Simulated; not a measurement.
input.yaml for CuNiAu

```yaml
crystal:
  lattice:
    - [2.7458229106, 0.0, 0.0]
    - [-1.3729114553, 2.3779523948, 0.0]
    - [0.0, 0.0, 6.3409791168]
  atoms:
    - { symbol: Cu, position: [0.0, 0.0, 0.350923] }
    - { symbol: Ni, position: [0.6666666667, 0.3333333333, 0.651221] }
    - { symbol: Au, position: [0.3333333333, 0.6666666667, 0.997856] }
basis:
  ecutwfc: 420
kpoints:
  mp_grid: { grid: [6, 6, 2] }
hamiltonian:
  xc: revpbe
scf:
  occupations: { method: gaussian }
output:
  forces: true
  stress: true
  eigenvalues: true
```

Command:

```bash
dft run input.yaml --threads 1 --pin off --max-ram 1331MiB --backend cpu --events-out ev --progress --plain --runs-dir out
```

Output, shortened (HF is the Harris–Foulkes energy, dr2 the density residual in eV):

```text
Pseudopotential: Cu, paw, valence charge 19, recommended cutoff 420 eV (normal)
Pseudopotential: Ni, paw, valence charge 18, recommended cutoff 420 eV (normal)
Pseudopotential: Au, paw, valence charge 19, recommended cutoff 420 eV (normal)
Crystal: 3 atoms, lattice volume = 41.403 Å³
Basis set: ecut = 420 eV, 807 PW (Γ), exchange–correlation on 40×40×90 points (8 copies of the dense FFT grid, shifted against one another)
Bands: 34, of which v1, the nominal top of the filled ones, is band 28 counted from 1 (27 counted from 0)
Symmetry: 6 space group operations
Space group: P3m1 (ITA 156), of the structure as read, at distance tolerance 3.5e-5 Å
k-points: 14 of 72 (time reversal used)
PAW frozen core: Cu, regenerated for the run's functional, and the local potential with it (the file was generated under x = pbe(κ = 0.804, μ = 0.2195), c = pbe(β = 0.0667))
PAW frozen core: Ni, regenerated for the run's functional, and the local potential with it (the file was generated under x = pbe(κ = 0.804, μ = 0.2195), c = pbe(β = 0.0667))
PAW frozen core: Au, regenerated for the run's functional, and the local potential with it (the file was generated under x = pbe(κ = 0.804, μ = 0.2195), c = pbe(β = 0.0667))
Initial density: superposition of atomic densities, corrected by the library's trained network
SCF iter   1: HF=-25631.224386 eV  Δρ=1.59e-2  dr2=1.29e-1
SCF iter   2: HF=-25631.218309 eV  Δρ=6.66e-3  dr2=3.58e-2
SCF iter   3: HF=-25631.215599 eV  Δρ=2.32e-3  dr2=3.76e-3
SCF iter   4: HF=-25631.215213 eV  Δρ=5.41e-4  dr2=1.79e-4
SCF iter   5: HF=-25631.215184 eV  Δρ=3.36e-4  dr2=3.71e-5
SCF iter   6: HF=-25631.215168 eV  Δρ=5.20e-5  dr2=1.15e-6
SCF iter   7: F=-25631.215169 eV  HF=-25631.215169 eV  Δρ=2.42e-5  dr2=8.35e-8
SCF 1 converged in 7 iterations: F = -25631.215169 eV  dr2 = 8.35e-8
SCF converged after 7 iterations
Free energy (F): -25631.215169 eV
E sigma→0 (E₀):  -25631.211842 eV
Entropy (-TS):   -0.006653 eV (-2.218 meV/atom)
Fermi energy:    18.077525 eV
--- Forces (eV/Å), atoms counted from 1 ---
  atom   1  Cu     0.00000000    -0.00000000     0.00937558
  atom   2  Ni    -0.00000000     0.00000000     0.03500879
  atom   3  Au     0.00000000    -0.00000000    -0.04441437
--- Stress (GPa, compression-positive) ---
        2.844724       0.000000       0.000000
        0.000000       2.844724      -0.000000
        0.000000       0.000000       5.587913
  P = ⅓ Tr σ = 3.7591 GPa (37.591 kbar)
```

Settings here are deliberately varied, not converged. Forces of this functional on these PAW sets can be off by 10 %.

Wall times with 3 atoms in the input: revPBE single point, 1.3 s; PBE single point, 5 s. They ran on one thread (processor not recorded). This isn't a like-for-like benchmark. The program was a development build.
